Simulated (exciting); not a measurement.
# HfS2 (P-3m1) in exciting: settings compared, part 2 of 3

exciting sodium. The steps go on from the part before.

**3. Band structure, RPBE**

The input, run_exciting.py:

```python
import subprocess
import xml.etree.ElementTree as ET
from ase.io import read
from ase.units import Bohr

atoms = read("HfS2.cif")
rmt = {'Hf': 2.3, 'S': 1.9}  # bohr
tasks = """
<groundstate do="fromscratch" ngridk="8 8 5" rgkmax="6.5" gmaxvr="14" lmaxapw="10" lmaxmat="10" lmaxvr="8" stype="Methfessel-Paxton 1" swidth="0.00099958" nempty="16" ValenceRelativity="iora*" epsengy="1e-06" epspot="1e-06" maxscl="80" outputlevel="low">
  <libxc exchange="XC_GGA_X_RPBE" correlation="XC_GGA_C_PBE"/>
</groundstate>
<properties>
  <bandstructure>
    <plot1d>
      <path steps="80">
        <point coord="0 0 0" label="G"/>
        <point coord="0.5 0 0" label="M"/>
        <point coord="0.3333333333 0.3333333333 0" label="K"/>
        <point coord="0 0 0" label="G"/>
        <point coord="0 0 0.5" label="A"/>
        <point coord="0.5 0 0.5" label="L"/>
        <point coord="0.3333333333 0.3333333333 0.5" label="H"/>
        <point coord="0 0 0.5" label="A" breakafter="true"/>
        <point coord="0.5 0 0.5" label="L"/>
        <point coord="0.5 0 0" label="M" breakafter="true"/>
        <point coord="0.3333333333 0.3333333333 0" label="K"/>
        <point coord="0.3333333333 0.3333333333 0.5" label="H"/>
      </path>
    </plot1d>
  </bandstructure>
  <dos nwdos="300" winddos="-0.6 0.5" inttype="tetra" ngrdos="100" nsmdos="1"/>
  <chargedensityplot>
    <plot3d>
      <box grid="19 19 31">
        <origin coord="0 0 0"/>
        <point coord="1 0 0"/>
        <point coord="0 1 0"/>
        <point coord="0 0 1"/>
      </box>
    </plot3d>
  </chargedensityplot>
  <elfplot>
    <plot3d>
      <box grid="19 19 31">
        <origin coord="0 0 0"/>
        <point coord="1 0 0"/>
        <point coord="0 1 0"/>
        <point coord="0 0 1"/>
      </box>
    </plot3d>
  </elfplot>
  <exccplot>
    <plot3d>
      <box grid="19 19 31">
        <origin coord="0 0 0"/>
        <point coord="1 0 0"/>
        <point coord="0 1 0"/>
        <point coord="0 0 1"/>
      </box>
    </plot3d>
  </exccplot>
</properties>
"""

root = ET.Element("input")
ET.SubElement(root, "title").text = "HfS2"
structure = ET.SubElement(root, "structure", speciespath="./", tshift="false")
crystal = ET.SubElement(structure, "crystal", scale="1.0")
for vector in atoms.cell / Bohr:
    ET.SubElement(crystal, "basevect").text = " ".join(f"{x:.12f}" for x in vector)
symbols = atoms.get_chemical_symbols()
for element in dict.fromkeys(symbols):
    species = ET.SubElement(structure, "species", speciesfile=element + ".xml", rmt=str(rmt[element]))
    for symbol, position in zip(symbols, atoms.get_scaled_positions(wrap=False)):
        if symbol == element:
            ET.SubElement(species, "atom", coord=" ".join(f"{x:.12f}" for x in position))
root.extend(ET.fromstring("<tasks>" + tasks + "</tasks>"))
ET.indent(root)
ET.ElementTree(root).write("input.xml")
subprocess.run(["exciting_smp"], check=True)
```

The input, HfS2.cif:

```cif
data_HfS2
_cell_length_a 3.63966418
_cell_length_b 3.63966418
_cell_length_c 6.05556247
_cell_angle_alpha 90.00000000
_cell_angle_beta 90.00000000
_cell_angle_gamma 120.00000000
_space_group_name_H-M_alt 'P1'
_space_group_name_Hall 'P 1'
_space_group_IT_number 1
loop_
_space_group_symop_operation_xyz
'x,y,z'
loop_
_atom_site_label
_atom_site_type_symbol
_atom_site_symmetry_multiplicity
_atom_site_Wyckoff_symbol
_atom_site_fract_x
_atom_site_fract_y
_atom_site_fract_z
_atom_site_occupancy
Hf1 Hf 1 a 0.0000000000 0.0000000000 0.0000000000 1
S1 S 1 a 0.3333333333 0.6666666667 0.2360479500 1
S2 S 1 a 0.6666666667 0.3333333333 0.7639520500 1
```

Potentials or basis: all-electron LAPW+lo, shipped species files, valence relativity iora*.

Launch:

```console
$ OMP_NUM_THREADS=1 python run_exciting.py
```

The log of the run:

```text
================================================================================
EXCITING SODIUM started
[... 10 lines left out ...]

 Lattice vectors (cartesian) :
      6.8779684902      0.0000000000      0.0000000000
     -3.4389842451      5.9564954390      0.0000000000
      0.0000000000      0.0000000000     11.4433546062

 Reciprocal lattice vectors (cartesian) :
      0.9135234214      0.5274229932     -0.0000000000
      0.0000000000      1.0548459865      0.0000000000
      0.0000000000     -0.0000000000      0.5490684789

 Unit cell volume                           :     468.8180795273
 Brillouin zone volume                      :       0.5290969446

 Species :    1 (Hf)
     parameters loaded from                 :    Hf.xml
     name                                   :    hafnium

     atomic positions (lattice) :
       1 :   0.00000000  0.00000000  0.00000000

 Species :    2 (S)
     parameters loaded from                 :    S.xml
     name                                   :    sulphur

     atomic positions (lattice) :
       1 :   0.33333333  0.66666667  0.23604795
       2 :   0.66666667  0.33333333  0.76395205

 Total number of atoms per unit cell        :       3

 Spin treatment                             :    spin-unpolarised

 Number of Bravais lattice symmetries       :      24
 Number of crystal symmetries               :      12

 k-point grid                               :       8    8    5
 Total number of k-points                   :      40
 k-point set is reduced with crystal symmetries

 R^MT_min * |G+k|_max (rgkmax)              :       6.50000000

 G-vector grid sizes                        :      32    32    54
 Total number of G-vectors                  :   21747

 Total nuclear charge                       :    -104.00000000
 Total electronic charge                    :     104.00000000

 Number of empty states                     :      16
 Total number of valence states             :      36

 Exchange-correlation type                  :     100
     libxc; exchange: Hammer, Hansen, and Norskov; correlation: Perdew, Burke & Ernzerhof (see libxc for references)

 Smearing scheme                            :    Methfessel-Paxton order 1, Phys. Rev. B 40, 3616 (1989)
 Smearing width                             :       0.00099958

++++++++++++++++++++++++++++++++++++++++++++++++++++++++++++++++++++++++++++++++
+ Ending initialization                                                        +
++++++++++++++++++++++++++++++++++++++++++++++++++++++++++++++++++++++++++++++++

********************************************************************************
* Groundstate module started                                                   *
********************************************************************************
 Output level for this task is set to low

++++++++++++++++++++++++++++++++++++++++++++++++++++++++++++++++++++++++++++++++
[... 5 lines left out ...]
+ SCF iteration number :    1                                                  +
++++++++++++++++++++++++++++++++++++++++++++++++++++++++++++++++++++++++++++++++
 Total energy                               :    -15882.69831169
 _______________________________________________________________
 Fermi energy                               :         0.18971240
 DOS at Fermi energy (states/Ha/cell)       :         0.00000000
 Electron charge: Core leakage              :         0.00103335

 Estimated fundamental gap                  :         0.08752190
        valence-band maximum at    2      0.1250  0.0000  0.0000
     conduction-band minimum at   30      0.5000  0.0000  0.4000

++++++++++++++++++++++++++++++++++++++++++++++++++++++++++++++++++++++++++++++++
+ SCF iteration number :    2                                                  +
++++++++++++++++++++++++++++++++++++++++++++++++++++++++++++++++++++++++++++++++
 Total energy                               :    -15897.17759778
 _______________________________________________________________
 Fermi energy                               :         0.19317303
 DOS at Fermi energy (states/Ha/cell)       :         0.00000000
 Electron charge: Core leakage              :         0.00105449

 Estimated fundamental gap                  :         0.06013252
        valence-band maximum at    2      0.1250  0.0000  0.0000
     conduction-band minimum at   30      0.5000  0.0000  0.4000

 RMS change in effective potential (target) :  0.156144      ( 0.100000E-05)
 Absolute change in total energy   (target) :   14.4793      ( 0.100000E-05)
 Charge distance                   (target) :  0.772344E-02  ( 0.100000E-04)

++++++++++++++++++++++++++++++++++++++++++++++++++++++++++++++++++++++++++++++++
+ SCF iteration number :    3                                                  +
++++++++++++++++++++++++++++++++++++++++++++++++++++++++++++++++++++++++++++++++
 Total energy                               :    -15897.83805023
 _______________________________________________________________
 Fermi energy                               :         0.19587419
 DOS at Fermi energy (states/Ha/cell)       :         0.00000000
 Electron charge: Core leakage              :         0.00105950

 Estimated fundamental gap                  :         0.05125715
        valence-band maximum at    2      0.1250  0.0000  0.0000
     conduction-band minimum at   30      0.5000  0.0000  0.4000

 RMS change in effective potential (target) :  0.114668      ( 0.100000E-05)
 Absolute change in total energy   (target) :  0.660452      ( 0.100000E-05)
 Charge distance                   (target) :  0.265357E-02  ( 0.100000E-04)
[... 205 lines left out ...]
++++++++++++++++++++++++++++++++++++++++++++++++++++++++++++++++++++++++++++++++
+ SCF iteration number :   16                                                  +
++++++++++++++++++++++++++++++++++++++++++++++++++++++++++++++++++++++++++++++++
 Total energy                               :    -15897.10291340
 _______________________________________________________________
 Fermi energy                               :         0.19699969
 DOS at Fermi energy (states/Ha/cell)       :         0.00000000
 Electron charge: Core leakage              :         0.00105044

 Estimated fundamental gap                  :         0.04634137
        valence-band maximum at    2      0.1250  0.0000  0.0000
     conduction-band minimum at   30      0.5000  0.0000  0.4000

 RMS change in effective potential (target) :  0.175183E-08  ( 0.100000E-05)
 Absolute change in total energy   (target) :  0.446113E-06  ( 0.100000E-05)
 Charge distance                   (target) :  0.191036E-09  ( 0.100000E-04)

++++++++++++++++++++++++++++++++++++++++++++++++++++++++++++++++++++++++++++++++
+ SCF iteration number :   17                                                  +
++++++++++++++++++++++++++++++++++++++++++++++++++++++++++++++++++++++++++++++++
 Total energy                               :    -15897.10291308
 _______________________________________________________________
 Fermi energy                               :         0.19699969
 DOS at Fermi energy (states/Ha/cell)       :         0.00000000
 Electron charge: Core leakage              :         0.00105044

 Estimated fundamental gap                  :         0.04634137
        valence-band maximum at    2      0.1250  0.0000  0.0000
     conduction-band minimum at   30      0.5000  0.0000  0.4000

 RMS change in effective potential (target) :  0.772869E-09  ( 0.100000E-05)
 Absolute change in total energy   (target) :  0.319065E-06  ( 0.100000E-05)
 Charge distance                   (target) :  0.160550E-09  ( 0.100000E-04)

++++++++++++++++++++++++++++++++++++++++++++++++++++++++++++++++++++++++++++++++
| Convergency criteria checked for the last 2 iterations                       +
| Convergence targets achieved. Performing final SCF iteration                 +
++++++++++++++++++++++++++++++++++++++++++++++++++++++++++++++++++++++++++++++++
 Total energy                               :    -15897.10291355
 _______________________________________________________________
 Fermi energy                               :         0.19699969
 DOS at Fermi energy (states/Ha/cell)       :         0.00000000
 Electron charge: Core leakage              :         0.00105044

 Estimated fundamental gap                  :         0.04634137
        valence-band maximum at    2      0.1250  0.0000  0.0000
     conduction-band minimum at   30      0.5000  0.0000  0.4000

++++++++++++++++++++++++++++++++++++++++++++++++++++++++++++++++++++++++++++++++
[... 12 lines left out ...]
| EXCITING SODIUM stopped                                                      =
================================================================================
```

What came out:

```
Band gap on the k mesh  : 1.26 eV, indirect (least direct gap 1.98 eV)
Band gap along the path : 1.24 eV, indirect (least direct gap 2.03 eV)
```

Levels at the corners of the path, in eV from the valence-band top:
```csv
point,band 16,band 17,band 18,band 19,band 20,band 21,band 22,band 23
Γ,-2.75,-0.05,-0.04,-0.04,2.08,2.08,2.77,5.62
M,-2.44,-2.36,-1.71,-1.23,1.38,4.13,4.14,6.50
K,-3.42,-2.01,-2.01,-1.62,2.70,3.80,3.80,5.84
Γ,-2.75,-0.05,-0.04,-0.04,2.08,2.08,2.77,5.62
A,-2.73,-1.52,-0.12,-0.12,2.05,2.05,3.02,5.92
L,-2.54,-2.26,-1.06,-0.90,1.24,4.12,4.17,6.02
H,-3.57,-2.00,-1.75,-1.75,2.85,3.52,3.52,6.31
A,-2.73,-1.52,-0.12,-0.12,2.05,2.05,3.02,5.92
L,-2.54,-2.26,-1.06,-0.90,1.24,4.12,4.17,6.02
M,-2.44,-2.36,-1.71,-1.23,1.38,4.13,4.14,6.50
K,-3.42,-2.01,-2.01,-1.62,2.70,3.80,3.80,5.84
H,-3.57,-2.00,-1.75,-1.75,2.85,3.52,3.52,6.31
```

States per cell in windows of 1 eV (zero at the valence-band top; states under -8 eV left out):
```
from (eV)  total
     -8.0   0.00
     -7.0   0.00
     -6.0   0.00
     -5.0   1.25
     -4.0   2.87
     -3.0   4.07
     -2.0   2.74
     -1.0   1.56
      0.0   0.03
      1.0   0.80
      2.0   1.61
      3.0   2.06
      4.0   1.62
      5.0   2.47
      6.0   1.72
      7.0   2.49
```

Caveat: the tetrahedron DOS on this energy grid can lose part of the weight of narrow d or f bands; spin-orbit coupling is left out, which moves the levels of the heavy elements.

**4. Electric field gradients, XPBE+TS**

The input, input.xml:

```xml
<input>
  <title>HfS2</title>
  <structure speciespath="./" tshift="false">
    <crystal scale="6.8779684858">
      <basevect>1.000000000002 0.000000000000 0.000000000000</basevect>
      <basevect>-0.500000000001 0.866025403779 0.000000000000</basevect>
      <basevect>0.000000000000 0.000000000000 1.663769559644</basevect>
    </crystal>
    <species speciesfile="Hf.xml" rmt="2.3">
      <atom coord="0.000000000000 0.000000000000 0.000000000000"/>
    </species>
    <species speciesfile="S.xml" rmt="1.9">
      <atom coord="0.333333333300 0.666666666700 0.236047950000"/>
      <atom coord="0.666666666700 0.333333333300 0.763952050000"/>
    </species>
  </structure>
  <groundstate do="fromscratch" ngridk="8 8 5" rgkmax="7.5" gmaxvr="14" lmaxapw="10" lmaxmat="10" lmaxvr="8" stype="Methfessel-Paxton 1" swidth="0.00183747" nempty="16" ValenceRelativity="iora*" epsengy="1e-06" epspot="1e-06" maxscl="80" tforce="true" outputlevel="low">
    <libxc exchange="XC_GGA_X_XPBE" correlation="XC_GGA_C_XPBE"/>
  </groundstate>
  <properties>
    <EFG/>
    <mossbauer/>
    <TSvdW/>
  </properties>
</input>
```

Potentials or basis: all-electron LAPW+lo, shipped species files, valence relativity iora*.

Launch:

```console
$ OMP_NUM_THREADS=1 exciting_smp
```

INFO.OUT:

```text
================================================================================
EXCITING SODIUM started
[... 10 lines left out ...]

 Lattice vectors (cartesian) :
      6.8779684858      0.0000000000      0.0000000000
     -3.4389842429      5.9564954351      0.0000000000
      0.0000000000      0.0000000000     11.4433545989

 Reciprocal lattice vectors (cartesian) :
      0.9135234219      0.5274229936     -0.0000000000
      0.0000000000      1.0548459871      0.0000000000
      0.0000000000     -0.0000000000      0.5490684793

 Unit cell volume                           :     468.8180786225
 Brillouin zone volume                      :       0.5290969456

 Species :    1 (Hf)
     parameters loaded from                 :    Hf.xml
     name                                   :    hafnium

[... 371 lines left out ...]
 STATE.OUT is written

--------------------------------------------------------------------------------
- Writing atomic positions and forces                                          -
--------------------------------------------------------------------------------

 Atomic positions (lattice) :
 atom     1  Hf  :     0.00000000    0.00000000    0.00000000
 atom     2   S  :     0.33333333    0.66666667    0.23604795
 atom     3   S  :     0.66666667    0.33333333    0.76395205

 Total atomic forces including IBS (cartesian) :
 atom     1  Hf  :    -0.00000000   -0.00000000   -0.00000000
 atom     2   S  :     0.00000000    0.00000000    0.00554055
 atom     3   S  :     0.00000000   -0.00000000   -0.00554055

 Atomic force components including IBS (cartesian) :
 atom     1  Hf  :    -0.00000000    0.00000000   -0.00000000   HF force
                 :     0.00000000   -0.00000000   -0.00000000   core correction
                 :     0.00000000    0.00000000   -0.00000000   IBS correction
 atom     2   S  :    -0.00000000    0.00000000    0.34292136   HF force
                 :    -0.00000000   -0.00000000   -0.32854948   core correction
                 :    -0.00000000    0.00000000   -0.00883133   IBS correction
 atom     3   S  :     0.00000000    0.00000000   -0.34292136   HF force
                 :    -0.00000000    0.00000000    0.32854948   core correction
                 :     0.00000000   -0.00000000    0.00883133   IBS correction

********************************************************************************
[... 7 lines left out ...]
| EXCITING SODIUM stopped                                                      =
================================================================================
```

stdout:

```text
Info(writeefg): electric field gradient written to EFG.OUT

Info(mossbauer):
 Mossbauer parameters written to MOSSBAUER.OUT
```

EFG.OUT:

```text
(electric field gradient tensor is in Cartesian coordinates)

Species :    1 (), atom :    1

 EFG tensor :
 -0.8216928047E-01  0.3471790144E-10 -0.2698220613E-10
  0.3471790144E-10 -0.8216928042E-01  0.1369257612E-10
 -0.2698220613E-10  0.1369257612E-10  0.1643385609
 trace :  -0.5440092821E-14
 eigenvalues :
 -0.8216928048E-01 -0.8216928040E-01  0.1643385609

Species :    2 (), atom :    1

 EFG tensor :
 -0.2712679517E-01  0.8396911844E-11 -0.1295191412E-10
  0.8396911844E-11 -0.2712679516E-01  0.6592824467E-11
 -0.1295191412E-10  0.6592824467E-11  0.5425359033E-01
 trace :   0.3261280135E-15
 eigenvalues :
 -0.2712679518E-01 -0.2712679516E-01  0.5425359033E-01

Species :    2 (), atom :    2

 EFG tensor :
 -0.2712679517E-01  0.8396869498E-11 -0.1295189900E-10
  0.8396869498E-11 -0.2712679516E-01  0.6592943088E-11
 -0.1295189900E-10  0.6592943088E-11  0.5425359033E-01
 trace :  -0.7077671782E-15
 eigenvalues :
 -0.2712679518E-01 -0.2712679516E-01  0.5425359033E-01
```

Results:

- Free energy: -432599.8027 eV
- Band gap on the k mesh: 1.23 eV, indirect (least direct gap 1.95 eV)
- Dispersion energy per atom: -0.265 eV

Electric field gradients, principal values (1e21 V/m²):
| atom | Vxx | Vyy | Vzz | η |
| --- | --- | --- | --- | --- |
| 1 Hf | 0.798 | 0.798 | -1.597 | 0.00 |
| 2 S | 0.264 | 0.264 | -0.527 | 0.00 |
| 3 S | 0.264 | 0.264 | -0.527 | 0.00 |

Caveat: the dispersion energy is computed afterwards and isn't part of the total energy; EFG.OUT prints the tensor in atomic units and with the sign opposite to the usual one; spin-orbit coupling is left out, which moves the levels of the heavy elements; an odd mesh through Γ misses points on the zone boundary, where band edges often lie.

[end of part 2 of 3]
